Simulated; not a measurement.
## PtTe2

Method: PBE with spin–orbit coupling; two-component spinors; PAW, 420 eV, Γ-centred 10×10×6 mesh, 0.05 eV Gaussian smearing. The datasets are the program's generated set soft_2.

```
Te Pt
1.0
     4.08640    0.00000    0.00000
    -2.04320    3.53893    0.00000
     0.00000    0.00000    5.42387
Te Pt
2 1
Direct
  0.33333 0.66667 0.25195
  0.66667 0.33333 0.74805
  0.00000 0.00000 0.00000
```

The chain of runs began from a cell as deposited in COD, expanded in volume. Of that entry: the entry's cell lengths or inner coordinates differ somewhat from later room-temperature determinations.

The cell is relaxed to zero pressure at this level.

The cell has space group P-3m1 (read at 0.01 Å). In it the stress is -0.04, -0.04, 0.01, 0.00, 0.00, 0.00 GPa and the largest force component 0.001 eV/Å. Each change below starts from this cell, without further relaxation. Stress is in GPa, positive in compression, in the order xx, yy, zz, yz, xz, xy; energies are counted from the cell above and are free energies with the smearing's entropy, which match forces and stress in a metal.

Question: One atom was moved along a Cartesian axis, and these forces appeared. Which atom, and about how far?
```tsv
atom	Fx (eV/Å)	Fy	Fz
Te1	0.000	0.000	-1.196
Te2	0.000	0.000	0.383
Pt3	0.000	0.000	0.813
```

Answer: Atom 1 (Te) is moved by 0.20 Å along z; the energy changes by 129.6 meV per cell.

Question: A single strain component, atoms carried along, gave the stress 0.01, -0.01, 0.03, -0.02, 0.56, -1.05. Which component, and about how large?

Answer: An engineering strain of 2 % in xy; the energy changes by 5.2 meV per cell.

The structure is layered, and this functional has no dispersion term, so the layers' spacing is poorly fixed, often too long, and so is what hangs on it. The relaxed cell is 7 % larger in volume than the cell of this structure in the Crystallography Open Database (24.43 Å³/atom, 1965).

Displacing Te1 away from its Pt plane stretches three covalent Pt–Te bonds, and the largest reaction, 0.813 eV/Å, accordingly falls on Pt. The energy of 129.6 meV slightly exceeds half the product of force and displacement, so the restoring force grows less than linearly, as expected for bonds being stretched. The force on Te2 can't be assigned to one contact: in this periodic cell it combines coupling through the Pt plane with Te–Te repulsion across the gap, and both probably push it the same way.

The shear response shows the trigonal symmetry directly. An xy strain also produces an xz stress of 0.56 GPa, a coupling that a sixfold axis would forbid. The Te triangles above and below Pt are staggered, so in-plane shear loads the inclined Pt–Te bonds unevenly and leaves a net out-of-plane shear stress. Because the same strain can drive internal Te displacements, the xy stiffness implied here is an upper bound to the relaxed-ion value.

Time and hardware: 3 timed runs behind this (inputs of 3 atoms) took 28 s to 2 min of wall time each, on 4 threads of Arm Neoverse V2. Launch command: `dft run input.yaml --threads 4 --pin off --max-ram 7168MiB --backend cpu --events-out ev --progress --plain --runs-dir out`. The hosts were shared, so the times are rough. The program was a development build.
